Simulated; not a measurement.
The cell is COD entry 9008891, as deposited and not checked against the literature; nothing was relaxed.

Input and log of a run on CrTe: DFT, PBE, all-electron LAPW, scalar-relativistic.

```yaml
crystal:
  lattice:
    - [3.9810012417, 0.0, 0.0]
    - [-1.9905006208, 3.4476482078, 0.0]
    - [0.0, 0.0, 6.211]
  atoms:
    - { symbol: Cr, position: [0.0, 0.0, 0.0], spin: 3.0 }
    - { symbol: Cr, position: [0.0, 0.0, 0.5], spin: 3.0 }
    - { symbol: Te, position: [0.3333333333, 0.6666666667, 0.25] }
    - { symbol: Te, position: [0.6666666667, 0.3333333333, 0.75] }
magnetization:
  spin_polarized: true
kpoints:
  mp_grid: { grid: [10, 10, 6] }
  band_path:
    path:
      - [0.0, 0.0, 0.0]
      - [0.5, 0.0, 0.0]
      - [0.3333333333, 0.3333333333, 0.0]
      - [0.0, 0.0, 0.0]
      - [0.0, 0.0, 0.5]
      - [0.5, 0.0, 0.5]
      - [0.3333333333, 0.3333333333, 0.5]
      - [0.0, 0.0, 0.5]
      - [0.5, 0.0, 0.5]
    npoints: 8
scf:
  occupations: { method: fermi_dirac, width: 0.05 }
hamiltonian:
  xc: pbe
  pseudopotentials: { kind: all_electron, lapw: { basis_error: 0.001 } }
output:
  forces: true
  stress: true
  eigenvalues: true
  fatbands: true
  populations: true
  dos: { projected: true, de: 0.2, e_range: [-14, 8] }
```

Output:

```
Cr: projections on atomic orbitals take those of the free atom 1s2 2s2 2p6 3s2 3p6 3d5 4s1, of charge +0.00 (hamiltonian.pseudopotentials.projection_atoms)
Te: projections on atomic orbitals take those of the free atom 1s2 2s2 2p6 3s2 3p6 3d10 4s2 4p6 4d10 5s2 5p4, of charge +0.00 (hamiltonian.pseudopotentials.projection_atoms)
LAPW: plane waves up to 7.997 Å⁻¹, error target 1.0e-3 eV per atom; small_component_spin mean_spin; Cr in spheres of 1.363 Å, 14 of its electrons in bands, Dirac shells []; Te in spheres of 1.411 Å, 24 of its electrons in bands, Dirac shells []
Engine: dft
Pseudopotentials: kind: all_electron
Pseudopotential: Cr, LAPW, valence charge 14, Koelling and Harmon's equation, gaussian nucleus
Pseudopotential: Te, LAPW, valence charge 24, Koelling and Harmon's equation, gaussian nucleus
Functional definition: PBE
  parameter kappa = 0.804
  parameter beta = 0.06672455060314922
  exchange = pbe_x(kappa = kappa, mu = beta*pi^2/3)
  correlation = pbe_c(beta = beta)
Crystal: 4 atoms, lattice volume = 85.247 Å³
Basis set: ecut = 243.65603362525044 eV, 723 PW (Γ), exchange–correlation at level 2
Bands: 50, of which v1, the nominal top of the filled ones, is band 38 counted from 1 (37 counted from 0)
Symmetry: 24 space group operations
Space group: P63/mmc (ITA 194), of the structure as read, at distance tolerance 4.4e-5 Å
Magnetic group: BNS 194.263 (UNI 1493), of the structure as read, at distance tolerance 4.4e-5 Å
k-points: 56 of 600
Non-local potential: Cr, projectors of the file, none
Non-local potential: Te, projectors of the file, none
Initial density: superposition of atomic densities (chi_scale 0.1, normalization cell)
Starting moments: Σ|m| = 6 μB on 2 of 4 sites
Initial wavefunctions: plane waves of lowest kinetic energy (no species holds an atomic orbital)
Functional: x = pbe(κ = 0.804, μ = 0.2195149727645171), c = pbe(β = 0.06672455060314922)
iter 1 solved again at ethr=5.91e-4 eV; its pass at ethr=1.00e-1 eV (dr2=4.49e-1 eV) is discarded
SCF iter   1: F=—  HF=-426959.538947 eV  |F-HF|=—  |Δ(HF+E_count)|=         —  Δρ=2.08e-2 (↑9.40e-3 ↓2.08e-2)  dr2=4.52e-1  dr2_m=1.06e-1  M=6.620 μB ∫|m|=6.859 μB  β_m=0.30  ethr=5.91e-4  ⟨swp⟩=2.4  Hψ=37160  notcnv=0
Mixer restart at iter 1: flushing history
preconditioner: auto → Kerker (q_TF=auto, 2.677 Å⁻¹)  [metal: Δε(μ)=0.011 eV  Ē_g=8.221 eV  σ=0.050 eV  W_gap=0.06  n_scr=22 (ndim 8)  ℏωp=19.7 eV  f_vac=0.000  D(μ)=3.00/eV (n_scr^D=22)]
spin=Collinear: Kerker preconditioning applied to the charge; magnetization (m = ρ↑ − ρ↓) channel mixes plain (no charge-response kernel on spin).
SCF iter   2: F=—  HF=-426960.100072 eV  |F-HF|=—  |Δ(HF+E_count)|=   5.61e-1  Δρ=1.68e-2 (↑1.26e-2 ↓1.68e-2)  dr2=1.48e-1  dr2_m=1.42e-1  M=6.981 μB ∫|m|=7.311 μB  β_m=0.62  ethr=5.91e-4  ⟨swp⟩=2.6  Hψ=17569  notcnv=0
SCF iter   3: F=—  HF=-426960.251409 eV  |F-HF|=—  |Δ(HF+E_count)|=         —  Δρ=9.04e-3 (↑7.04e-3 ↓9.04e-3)  dr2=6.81e-2  dr2_m=3.96e-2  M=7.053 μB ∫|m|=7.462 μB  β_m=0.62  ethr=1.95e-4  ⟨swp⟩=2.1  Hψ=17264  notcnv=0
Mixer restart at iter 3: flushing history
SCF iter   4: F=—  HF=-426960.264617 eV  |F-HF|=—  |Δ(HF+E_count)|=   1.32e-2  Δρ=4.90e-3 (↑2.65e-3 ↓4.90e-3)  dr2=4.56e-2  dr2_m=4.94e-3  M=7.042 μB ∫|m|=7.456 μB  β_m=0.76  ethr=8.97e-5  ⟨swp⟩=2.0  Hψ=16915  notcnv=0
SCF iter   5: F=—  HF=-426960.325789 eV  |F-HF|=—  |Δ(HF+E_count)|=         —  Δρ=3.48e-3 (↑3.48e-3 ↓2.03e-3)  dr2=1.23e-2  dr2_m=4.68e-3  M=7.181 μB ∫|m|=7.644 μB  β_m=0.76  ethr=6.00e-5  ⟨swp⟩=2.6  Hψ=17707  notcnv=0
the basis was enlarged: its passes take 1.8 MiB over the memory plan, 2 of 2 planned eigensolver slots
SCF iter   6: F=—  HF=-426960.297258 eV  |F-HF|=—  |Δ(HF+E_count)|=   2.85e-2  Δρ=1.06e-3 (↑1.06e-3 ↓8.38e-4)  dr2=5.86e-3  dr2_m=2.86e-5  M=7.110 μB ∫|m|=7.554 μB  β_m=0.88  ethr=1.62e-5  ⟨swp⟩=2.9  Hψ=17343  notcnv=0
iter 7 solved again at ethr=3.35e-7 eV; its pass at ethr=7.71e-6 eV (dr2=2.54e-4 eV) is discarded
SCF iter   7: F=—  HF=-426960.299200 eV  |F-HF|=—  |Δ(HF+E_count)|=   1.94e-3  Δρ=2.01e-4 (↑2.01e-4 ↓1.96e-4)  dr2=2.54e-4  dr2_m=8.28e-8  M=7.122 μB ∫|m|=7.568 μB  β_m=0.80  ethr=3.35e-7  ⟨swp⟩=2.0  Hψ=26998  notcnv=0
SCF iter   8: F=—  HF=-426960.299172 eV  |F-HF|=—  |Δ(HF+E_count)|=   2.83e-5  Δρ=1.19e-4 (↑1.19e-4 ↓1.17e-4)  dr2=5.42e-5  dr2_m=2.32e-6  M=7.127 μB ∫|m|=7.573 μB  β_m=0.78  ethr=3.34e-7  ⟨swp⟩=2.5  Hψ=16061  notcnv=0
SCF iter   9: F=—  HF=-426960.299182 eV  |F-HF|=—  |Δ(HF+E_count)|=   9.87e-6  Δρ=5.69e-5 (↑5.69e-5 ↓5.64e-5)  dr2=1.25e-5  dr2_m=1.03e-7  M=7.127 μB ∫|m|=7.573 μB  β_m=0.89  ethr=7.14e-8  ⟨swp⟩=2.5  Hψ=16062  notcnv=0
SCF iter  10: F=—  HF=-426960.299188 eV  |F-HF|=—  |Δ(HF+E_count)|=   5.95e-6  Δρ=1.11e-5 (↑1.11e-5 ↓9.79e-6)  dr2=5.05e-7  dr2_m=1.20e-8  M=7.126 μB ∫|m|=7.572 μB  β_m=0.94  ethr=1.65e-8  ⟨swp⟩=3.0  Hψ=16371  notcnv=0
SCF iter  11: F=—  HF=-426960.299188 eV  |F-HF|=—  |Δ(HF+E_count)|=   7.08e-8  Δρ=2.62e-6 (↑2.62e-6 ↓2.51e-6)  dr2=2.59e-8  dr2_m=7.87e-10  M=7.126 μB ∫|m|=7.572 μB  β_m=0.97  ethr=6.65e-10  ⟨swp⟩=2.0  Hψ=15963  notcnv=0
SCF iter  12: F=-426960.299188 eV  HF=-426960.299188 eV  |F-HF|=3.09e-9  |Δ(HF+E_count)|=   1.75e-9  Δρ=8.29e-7 (↑8.29e-7 ↓6.63e-7)  dr2=3.22e-9  dr2_m=1.21e-11  M=7.126 μB ∫|m|=7.572 μB  ethr=3.41e-11  ⟨swp⟩=2.1  Hψ=15971  notcnv=0
SCF 1 converged in 12 iterations: F = -426960.299188 eV  dr2 = 3.22e-9
WARN: an SCF from antiferromagnetic starting moments (-3.36, 3.36, 0.00, 0.00 Bohr magnetons, atom by atom) was not made, by what the run has read of turns of its moments that order reads lower: the deck asks for what bars it, or types moments that do (magnetization.spin_polarized, in the input reference, names some of the keys), or the run goes by scf.lower_state_search: light, the default, which as a rule tries one only behind a close that has lost an order of both signs, or on which an open d or half-filled 4f shell of a PAW file has lost a moment that was set nearer to Hund's than to what is left; or, under a Hubbard U, one that names an f shell that the input leaves bare beside given moments, or a larger moment for a shell of low spin that is given one. standard, with a start from the atoms, tries one behind each close (in a relaxation, ahead of its steps or at their end). To set out from that order, type those moments (crystal.atoms[].spin; where shells were raised to Hund's moment, beside crystal.symmetry.detect: false) under scf.lower_state_search: light. The bands of the close that named these starting moments, or of the one ahead of a search that led to it (under cold or Methfessel-Paxton smearing those of the Gaussian ahead of it) read a cost of -62.37 meV for the turn to them, carried on from a small turn (-62.37 by the pairs of d shells alone)
NSCF: frozen V_eff on 65 k-points
SCF converged after 12 iterations
Magnetization: 7.1258 μB (41.5629 up, 34.4371 down)
Absolute magnetization: 7.5719 μB (∫|ρ↑−ρ↓|)
Spin contamination: 0.1577 ħ² per cell (⟨S²⟩ above its minimum at these occupations)
Per-site moments (μB) at R_I (Å): [(3.44659338375412, 1.3625096288307674), (3.44659338375412, 1.3625096288307674), (-0.08107027861498395, 1.411264447885616), (-0.08107027861498395, 1.411264447885616)]
Free energy (F): -426960.299188 eV
Harris-Foulkes:  -426960.299188 eV  (|F-HF|=3.09e-9)
Internal energy: -426960.275591 eV  (E = F + TS)
E sigma→0 (E₀):  -426960.287389 eV
Entropy (-TS):   -0.023597 eV (-5.899 meV/atom)
Fermi energy:    15.125310 eV
--- Per-component energies (eV) ---
  E_band       = -2471.283605
  E_kinetic    = 448373.226962
  E_xc         = -12246.346589
  E_electrostatic = -863087.155964  (all electrons and nuclei)
  E_smearing   = -0.023597  (= −TS)
  E_closure    = 0.000000  (closes the sum)
  E_atoms      = -426934.958034  (free atoms, spherical and without spin; not in F)
  Σ components = -426960.299188   (vs F -426960.299188, Δ=0.00e0)
  Basis errors (estimates in eV, not in F): energy 3.7e-4 per atom: plane waves 3.2e-4 (1.8e-4 summed), levels above the bands 1.3e-58, relativity 4.8e-8, radial functions 5.1e-5, core shells 4.6e-9; eigenvalues (radial functions only) 1.4e-6; not estimated: angular momenta, meshes, grids; target (lapw.basis_error) 1.0e-3; muffin-tin radii Cr 1.363 Å, Te 1.411 Å
--- Forces (eV/Å), atoms counted from 1 ---
  atom   1  Cr    -0.00000000    -0.00000000     0.00000000
  atom   2  Cr     0.00000000    -0.00000000     0.00000000
  atom   3  Te    -0.00000000    -0.00000000    -0.00000000
  atom   4  Te     0.00000000     0.00000000     0.00000000
  max |Σ_I F_I| component: 1.16e-18 eV/Å
--- Stress (GPa, compression-positive) ---
        4.727520       0.000000      -0.000000
        0.000000       4.727520      -0.000000
       -0.000000      -0.000000       2.458556
  P = ⅓ Tr σ = 3.9712 GPa (39.712 kbar)
--- Band table (eV; the first three rows and the last of 112) ---
  k-point 0 ↑: bands = ["-145.0287", "-145.0287", "-95.0709", "-95.0709", "-95.0709", "-95.0709", "-95.0672", "-95.0671", "-57.8143", "-57.8092", "-29.2341", "-29.2341", "-29.2277", "-29.2277", "-29.1855", "-29.1184", "-22.4152", "-22.4152", "-22.4099", "-22.4099", "-22.4077", "-22.4077", "-22.4070", "-22.4070", "-22.3967", "-22.3948", "1.4005", "3.2893", "8.1245", "10.9758", "10.9758", "12.2629", "12.8707", "12.8707", "13.1047", "13.1047", "13.9267", "13.9267", "14.0514", "14.0514", "14.6660", "14.9425", "17.1325", "17.1325", "17.5527", "18.3073", "20.0626", "20.0626", "22.4540", "22.4540"]
  k-point 1 ↑: bands = ["-145.0287", "-145.0287", "-95.0709", "-95.0709", "-95.0709", "-95.0709", "-95.0672", "-95.0671", "-57.8140", "-57.8096", "-29.2337", "-29.2337", "-29.2281", "-29.2281", "-29.1810", "-29.1229", "-22.4146", "-22.4146", "-22.4098", "-22.4098", "-22.4078", "-22.4078", "-22.4075", "-22.4075", "-22.3966", "-22.3950", "1.4883", "3.0889", "8.4819", "11.0575", "11.0575", "12.2097", "12.7752", "12.7752", "12.9160", "12.9160", "13.6419", "13.6419", "14.1653", "14.6600", "14.6600", "14.7293", "17.0224", "17.0224", "17.7922", "18.8364", "20.1132", "20.1132", "21.9048", "21.9048"]
  k-point 2 ↑: bands = ["-145.0287", "-145.0287", "-95.0709", "-95.0709", "-95.0709", "-95.0709", "-95.0672", "-95.0671", "-57.8131", "-57.8105", "-29.2325", "-29.2325", "-29.2293", "-29.2293", "-29.1688", "-29.1352", "-22.4132", "-22.4132", "-22.4096", "-22.4096", "-22.4088", "-22.4088", "-22.4082", "-22.4082", "-22.3963", "-22.3953", "1.7447", "2.6348", "9.3929", "11.2992", "11.2992", "11.7047", "12.2039", "12.2039", "13.0441", "13.0441", "13.4387", "13.4387", "13.6430", "14.2647", "15.4232", "15.4232", "16.6863", "16.6863", "18.3692", "19.4567", "20.2809", "20.2809", "21.1573", "21.1573"]
  k-point 55 ↓: bands = ["-145.0335", "-145.0335", "-95.0766", "-95.0766", "-95.0766", "-95.0766", "-95.0725", "-95.0725", "-54.4226", "-54.4226", "-25.8793", "-25.8793", "-25.8627", "-25.8627", "-25.8600", "-25.8600", "-22.4256", "-22.4256", "-22.4239", "-22.4239", "-22.4232", "-22.4232", "-22.4222", "-22.4222", "-22.4133", "-22.4133", "3.2888", "3.2888", "9.5150", "9.5150", "10.2693", "10.2693", "12.3031", "12.3031", "15.9408", "15.9408", "16.3255", "16.3255", "16.8076", "16.8076", "17.1447", "17.1447", "18.6278", "18.6278", "19.8525", "19.8525", "20.9379", "20.9379", "22.9265", "22.9265"]
--- Löwdin populations: 4 sites ---
  site symbol       q [e]    m [muB]
     0     Cr     23.6438     3.6618
     1     Cr     23.6438     3.6618
     2     Te     52.2172    -0.1349
     3     Te     52.2172    -0.1349
  spilling = 0.001828 (of n_electrons = 152.000000)
```

Runs of this kind can end on a higher state of the open shell or of the magnetic order, so this needn't be the ground state of the method.

The run behind this (4 atoms in its input) took 96 s of wall time on one thread (processor not recorded). The program was a development build.
